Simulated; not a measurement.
LuN:

```xyz
2
Lattice="0.0000 2.3830 2.3830 2.3830 0.0000 2.3830 2.3830 2.3830 0.0000" Properties=species:S:1:pos:R:3 pbc="T T T"
Lu    0.0000    0.0000    0.0000
N     2.3830    2.3830    2.3830
```

```yaml
Program: an electronic-structure code
Task: relaxation of cell and atoms
Functional: PBEsol
Potentials_or_basis: all-electron LAPW, scalar-relativistic
Basis_error_allowed: 0.001 eV/atom
k_mesh: 10 × 10 × 10
Occupations: fermi-dirac, width 0.05 eV
Spin: no spin polarisation
```

At the start: volume 13.53 Å³/atom.

Problem. Where does the relaxation end?

Solution. Over 5 steps the energy falls by 12.0 meV/atom and the volume is 12.99 Å³/atom (-4.0 %); space group Fm-3m (No. 225, to 0.05 Å).

Step by step:
| step | energy change (eV) | largest force (eV/Å) | volume (Å³) |
| --- | --- | --- | --- |
| 1 | 0.0000 | 0.0000 | 27.06 |
| 2 | -0.0134 | 0.0000 | 25.30 |
| 3 | -0.0240 | 0.0000 | 26.02 |
| 4 | -0.0240 | 0.0000 | 25.98 |
| 5 | -0.0240 | 0.0000 | 25.98 |

Final structure:
```
CELL_PARAMETERS angstrom
0.00000 2.35088 2.35088
2.35088 0.00000 2.35088
2.35088 2.35088 0.00000
ATOMIC_POSITIONS crystal
Lu 0.00000 0.00000 0.00000
N 0.50000 0.50000 0.50000
```

Timing: the PBEsol cell relaxation behind this (2 atoms in its input) needed 46 s of wall time on one thread of Arm Neoverse V1, with a peak memory of 0.34 GiB. Command: `dft run input.yaml --threads 1 --pin off --max-ram 3072MiB --backend cpu --events-out ev --progress --plain --runs-dir out`. The host was shared, and the program was a development build.
